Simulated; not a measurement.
Method: DFT PBE, scalar-relativistic, plane waves, PAW.

Plane waves to 420 eV, a k mesh through Γ of 10×10×10 on the computed 4-atom cell and Gaussian smearing (0.10 eV); no spin polarisation.

Structure with the computed forces (eV/Å) in the last three columns:

```xyz
4
Lattice="3.9900 0.0000 0.0000 0.0000 3.9900 0.0000 0.0000 0.0000 3.9900" Properties=species:S:1:pos:R:3:forces:R:3 pbc="T T T" pressure_GPa=13.47
Zr    0.0000    0.0000    0.0000    1.0250    0.0000    0.0000
Pt    0.0000    1.9950    1.9950    1.4450    0.0000    0.0000
Pt    2.2200    0.0000    1.9950   -2.5610    0.0000    0.0000
Pt    1.9950    1.9950    0.0000    0.0910    0.0000    0.0000
```

Stress tensor (GPa, compression positive):

```
14.43  0.00  0.00
 0.00 13.90  0.00
 0.00  0.00 12.06
```

Spin–orbit coupling is left out, which can shift energies with elements as heavy as these.

Run time: the PBE single point behind this (4 atoms in its input) needed 25 s of wall time on one thread (processor not recorded). The program was a development build.
